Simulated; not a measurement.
**TiP under changes of volume**

One of the cells (18.905 Å³/atom); the others are scaled copies at fixed shape and fractional positions:

```
Ti P
1.0
     4.23391    0.00000    0.00000
    -2.11696    3.66667    0.00000
     0.00000    0.00000    4.87092
Ti P
2 2
Cartesian
  0.0000 2.4444 1.2177
  2.1170 1.2222 3.6532
  2.1170 1.2222 1.2177
  0.0000 2.4444 3.6532
```

The cell comes from a database or a generator and needn't be the stable form of this composition.

* Program: an electronic-structure code
* Functional: LDA
* Potentials or basis: built-in PAW
* Cutoff: 420 eV (not typed: the program's choice for these potentials)
* k mesh: 7 × 7 × 6
* Occupations: fermi-dirac, width 0.05 eV
* Spin: no spin polarisation

| volume (Å³/atom) | energy over the lowest point (meV/atom) | pressure (GPa) |
| --- | --- | --- |
| 17.770 | 0.00 | 0.4 |
| 18.148 | 2.10 | -2.1 |
| 18.526 | 9.69 | -4.3 |
| 18.905 | 22.21 | -6.3 |
| 19.283 | 39.19 | -8.0 |
| 19.661 | 60.16 | -9.6 |
| 20.039 | ? | ? |

What does the run at 20.039 Å³/atom give?

Energy over the lowest point 84.72 meV/atom; pressure -11.1 GPa.

Worked out: A Birch-Murnaghan fit of order 3 (a polynomial in V^(-2/3)) to the other rows has its minimum at 17.82 Å³/atom with B0 = V·E''(V) = 119 GPa and B' = 3.9 at fixed shape and positions, which overstates the stiffness. It gives 84.76 meV/atom at 20.039 Å³/atom, against the run's 84.72, and -dE/dV = -11.1 GPa, against -11.1.

Energies are extrapolated to zero smearing.

Caveats: the PAW data sets come from PBE, with cores solved anew for the run's functional, which leaves a small shift of forces and pressure.

Run times: 7 timed runs behind this (LDA single point; inputs of 4 atoms) needed 1.4 to 2.3 s of wall time each (median 1.7 s), on 2 threads of Arm Neoverse V2. Launch command: `dft run input.yaml --threads 2 --pin off --max-ram 5632MiB --backend cpu --events-out ev --progress --plain --runs-dir out`. The hosts were shared, so the times are rough. The program was a development build.
